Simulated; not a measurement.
Relax this structure to zero stress and force, keeping its symmetry:

```yaml
crystal:
  lattice:
    - [2.70515, 1.56182, 4.79250]
    - [-2.70515, 1.56182, 4.79250]
    - [0.00000, -3.12364, 4.79250]
  atoms:
    - { symbol: In, position: [0.00000, 0.00000, 0.00000] }
    - { symbol: In, position: [0.50000, 0.50000, 0.50000] }
    - { symbol: F, position: [0.85840, 0.64160, 0.25000] }
    - { symbol: F, position: [0.25000, 0.85840, 0.64160] }
    - { symbol: F, position: [0.64160, 0.25000, 0.85840] }
    - { symbol: F, position: [0.14160, 0.35840, 0.75000] }
    - { symbol: F, position: [0.75000, 0.14160, 0.35840] }
    - { symbol: F, position: [0.35840, 0.75000, 0.14160] }
```

Theory: DFT PBE, scalar-relativistic, plane waves, PAW.

Settings: cutoff 420 eV, Γ-centred mesh 6×6×6 on the computed 8-atom cell, Gaussian smearing of 0.02 eV; no spin polarisation.

Q: What does it relax to?

A: The volume rises by 1.19 Å³/atom to 16.37 Å³/atom, and the energy falls by 25.7 meV/atom. Final structure:
```
In F
1.0
     2.78823    1.60979    4.86427
    -2.78823    1.60979    4.86427
     0.00000   -3.21958    4.86427
In F
2 6
Direct
  0.00000 0.00000 0.00000
  0.50000 0.50000 0.50000
  0.85638 0.64362 0.25000
  0.25000 0.85638 0.64362
  0.64362 0.25000 0.85638
  0.14362 0.35638 0.75000
  0.75000 0.14362 0.35638
  0.35638 0.75000 0.14362
```

Cost: 1 run of about 1.9 core-minutes, on Arm Neoverse V1 (shared hosts).